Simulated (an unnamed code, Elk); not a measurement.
Ge: Fourier components of the all-electron density

```yaml
crystal:
  lattice:
    - [0.00000, 2.82877, 2.82877]
    - [2.82877, 0.00000, 2.82877]
    - [2.82877, 2.82877, 0.00000]
  atoms:
    - { symbol: Ge, position: [0.50000, 0.50000, 0.50000] }
    - { symbol: Ge, position: [0.75000, 0.75000, 0.75000] }
```

Atom numbers follow the list: Ge1, Ge2.

Conventional cell: a = 5.658 Å, b = 5.658 Å, c = 5.658 Å, α = 90.00°, β = 90.00°, γ = 90.00°. Ge (atom 1) has 4 Ge at 2.45 Å as nearest neighbours.

The cell is a measured one (Crystallography Open Database entry 9011050); the temperature and pressure of the measurement aren't taken into account, and nothing was relaxed.

All numbers below come from DFT, PBE, all-electron APW+lo, Dirac cores, scalar-relativistic bands in Elk 11.2.3 with local patches.

The runs use a Γ-centred 10×10×10 k mesh, Fermi–Dirac smearing of 0.0544 eV, R·Kmax = 8 on the mean sphere radius, lmax = 10, no spin polarisation; the unnamed code's LAPW agrees with Elk's plain run of this crystal within 0.15 eV in the gap (where the two part, Elk's levels and gaps are left out).

|F| is in electrons for the cell listed above (2 atoms), for atoms at rest (no thermal factor, no anomalous dispersion); h k l refer to that cell's reciprocal vectors, one member of each set of equal d and |F|.

| h k l | count | d (Å) | sin θ/λ (1/Å) | F modulus (e) |
| --- | --- | --- | --- | --- |
| 1 0 0 | 8 | 3.2664 | 0.153 | 38.92 |
| 1 0 1 | 6 | 2.8288 | 0.177 | 0.00 |
| 1 0 -1 | 12 | 2.0002 | 0.250 | 47.37 |
| 2 1 2 | 24 | 1.7058 | 0.293 | ? |
| 0 2 0 | 8 | 1.6332 | 0.306 | 0.25 |
| 2 0 2 | 6 | 1.4144 | 0.354 | 40.66 |
| 1 3 1 | 24 | 1.2979 | 0.385 | 27.51 |
| 1 2 3 | 24 | 1.2651 | 0.395 | 0.00 |
| 3 3 2 | 24 | 1.1548 | 0.433 | ? |
| 3 0 2 | 24 | 1.0888 | 0.459 | 24.45 |
| 3 0 0 | 8 | 1.0888 | 0.459 | 24.46 |
| 0 2 -2 | 12 | 1.0001 | 0.500 | 32.40 |
| 1 -2 2 | 48 | 0.9563 | 0.523 | 22.08 |
| 0 3 3 | 6 | 0.9429 | 0.530 | 0.00 |
| 1 4 1 | 24 | 0.9429 | 0.530 | 0.01 |
| 3 4 1 | 24 | 0.8945 | 0.559 | 29.43 |
| 3 -1 -1 | 24 | 0.8628 | 0.580 | ? |
| 2 -2 -2 | 24 | 0.8529 | 0.586 | 0.01 |
| 4 4 4 | 8 | 0.8166 | 0.612 | 26.99 |
| 5 3 3 | 24 | 0.7922 | 0.631 | 18.52 |

(1) Fill in the row 2 1 2.

(2) Fill in the row 3 3 2.

(3) Fill in the row 3 -1 -1.

(4) What is F(000)?

Answers

(1) |F| = 31.36 e.

(2) |F| = 36.07 e.

(3) |F| = 20.12 e.

(4) The number of electrons in the cell, 64.

Wall-clock times with 2 atoms in the input: unnamed code, 29 s on one thread (processor not recorded). Time covers all that its run computed. Some hosts were shared, so the times are rough. The unnamed code was a development build.
